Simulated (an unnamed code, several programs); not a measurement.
Zn3CdSe4 (P-43m) from a database structure, relaxed with r2SCAN in the unnamed code (plane waves, PAW): it is cubic, P-43m (No. 215); conventional cell a = 5.783 Å, 24.17 Å³ an atom. Around Zn lie 4 Se at 2.47 Å; around Cd lie 4 Se at 2.62 Å; around Se lie 3 Zn at 2.47 Å and 1 Cd at 2.62 Å. The cell was then scaled with its shape and fractional coordinates held, which makes it stiffer than a relaxed compression. No spin polarisation and no zero-point or thermal motion.

```tsv
V (Å³/atom)	E (meV/atom)
22.721	18.56
24.171	0.00
24.896	3.99
25.621	15.08
```

Q: Pass a cubic E = c₀ + c₁u + c₂u² + c₃u³, with u = V − 24.352 Å³, through these points.

A: c₀ = 0.26, c₁ = +2.844, c₂ = 7.689, c₃ = -0.5729 (meV and Å³).

Q: Where is the minimum, and what bulk modulus follows?

A: dE/du = 0 at u = -0.181, so V₀ = 24.17 Å³. B = V₀ d²E/dV² = 24.17 × (2c₂ + 6c₃u) = 24.17 × 16.001 = 387 meV/Å³, and 1 meV/Å³ is 0.16022 GPa: 62 GPa. A third-order Birch-Murnaghan fit to all five points gives 24.17 Å³ and 61 GPa.

Q: Predict the energy and the pressure at the withheld volume, 23.446 Å³.

A: With u = -0.906: E ≈ 4.42 meV and P = −dE/dV ≈ +2.00 GPa. The run gives 4.36 meV and, from its stress, +1.99 GPa.

Time and hardware: 5 of the runs behind this (r2SCAN single point; inputs of 8 atoms) took 12 to 15 s of wall time each (median 14 s), on 2 threads of Arm Neoverse V2. Launch command: `dft run input.yaml --threads 2 --pin off --max-ram 3686MiB --backend cpu --events-out ev --progress --plain --runs-dir out`. The hosts were shared with other jobs. The unnamed code was a development build.
